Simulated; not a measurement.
## ⁷⁵As NMR of the central transition in GaAsO4

Cell: a measured structure from the Crystallography Open Database (COD), ions relaxed with PBE at fixed cell.

```cif
data_GaAsO4
_symmetry_space_group_name_H-M 'P3_121'
_symmetry_Int_Tables_number 152
_cell_length_a 4.9860
_cell_length_b 4.9860
_cell_length_c 11.3750
_cell_angle_alpha 90.000
_cell_angle_beta 90.000
_cell_angle_gamma 120.000
loop_
_atom_site_label
_atom_site_type_symbol
_atom_site_symmetry_multiplicity
_atom_site_Wyckoff_symbol
_atom_site_fract_x
_atom_site_fract_y
_atom_site_fract_z
Ga Ga 3 a 0.4463 0.0000 0.3333
As As 3 b 0.4446 0.0000 0.8333
O7 O 6 c 0.3918 0.3236 0.3804
O13 O 6 c 0.3900 0.3006 0.8693
```

One atom of each set is listed.

Computed with an electronic-structure code: DFT, PBE, plane waves and PAW, scalar-relativistic, 420 eV cutoff, Γ-centred 5×5×2 k-points, Fermi–Dirac smearing 0.02 eV.

⁷⁵As has I = 3/2 and Q = 311.0 mb (Pyykkö 2018); at 18.8 T its Larmor frequency is ν₀ = 137.5 MHz. Only the quadrupole interaction is simulated: positions count from each site's isotropic chemical shift, and J coupling is left out, as are shift anisotropy and dipolar coupling, which fast spinning averages.

Q: Simulate the second-order pattern (fast magic-angle spinning, Gaussian broadening 0.6 kHz) of site As (4 O at 1.70–1.71 Å).

A: The calculation gives C_Q = -5.88 MHz and η = 0.06, so ν_Q = 2.94 MHz and the centre of gravity lies at -45.8 ppm (-6.30 kHz).

offset (kHz), height and a bar:
```
   -16.30          0 
   -15.64          3 #
   -14.99          6 ##
   -14.33          6 ##
   -13.68          6 ##
   -13.02          6 ##
   -12.36          6 ##
   -11.71          7 ##
   -11.05          7 ##
   -10.40         18 #####
    -9.74         74 ######################
    -9.08         65 ####################
    -8.43         48 ###############
    -7.77         43 #############
    -7.12         41 ############
    -6.46         40 ############
    -5.80         41 ############
    -5.15         43 #############
    -4.49         46 ##############
    -3.84         53 ################
    -3.18         72 #####################
    -2.52        100 ##############################
    -1.87         35 ##########
    -1.21          1
```

Time and hardware: the run behind this (18 atoms in its input) took 89 s of wall time on one thread of Arm Neoverse V2. The command was `dft run input.yaml --threads 1 --pin off --max-ram 2560MiB --backend cpu --events-out ev --progress --plain --runs-dir out`. The host was shared with other jobs. The program was a development build.
